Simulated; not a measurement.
K and its substituted relatives

The calculation used an electronic-structure code, DFT PBE, scalar-relativistic, plane waves, PAW. Run with 420 eV cutoff, 12×12×12 k-mesh, Gaussian smearing of 0.10 eV, no spin polarisation.

The relaxed crystal:

```
K
1.0
    -2.64132    2.64132    2.64132
     2.64132   -2.64132    2.64132
     2.64132    2.64132   -2.64132
K
1
Direct
  0.00000 0.00000 0.00000
```

Each substitution replaces an element on all its sites; cell and atoms are then relaxed within the symmetry of the start. The crystals needn't be the stable forms of their compositions. Lengths are those of the primitive cell. Mesh and smearing follow each crystal's size and gap, and all runs are without spin polarisation.

Spin-orbit coupling is left out, which matters for the bands and energies of heavy elements.

**Question.** Give the relaxed structure after K→Tl.

**Answer.**
```
Tl
1.0
    -1.98747    1.98747    1.98747
     1.98747   -1.98747    1.98747
     1.98747    1.98747   -1.98747
Tl
1
Direct
  0.00000 0.00000 0.00000
```
Symmetry: Im-3m, No. 229, cubic system. The conventional cell has a = 3.975 Å, b = 3.975 Å, c = 3.975 Å, α = 90.00°, β = 90.00°, γ = 90.00°. Tl (site symmetry m-3m) has 8 Tl at 3.44 Å as nearest neighbours.

**Question.** Give the relaxed structure after K→Ag.

**Answer.**
```
Ag
1.0
    -1.65157    1.65157    1.65157
     1.65157   -1.65157    1.65157
     1.65157    1.65157   -1.65157
Ag
1
Direct
  0.00000 0.00000 0.00000
```
Symmetry: Im-3m, No. 229, cubic system. The conventional cell has a = 3.303 Å, b = 3.303 Å, c = 3.303 Å, α = 90.00°, β = 90.00°, γ = 90.00°. Ag (site symmetry m-3m) has 8 Ag at 2.86 Å as nearest neighbours.

Run times: 3 of the runs behind this (PBE cell relaxation) needed 3.5 to 10 s of wall time each, on one thread of Arm Neoverse V1 or Arm Neoverse V2. Launch command: `dft run input.yaml --threads 1 --pin off --max-ram 2560MiB --backend cpu --events-out ev --progress --plain --runs-dir out`. The hosts were shared with other jobs. The program was a development build.
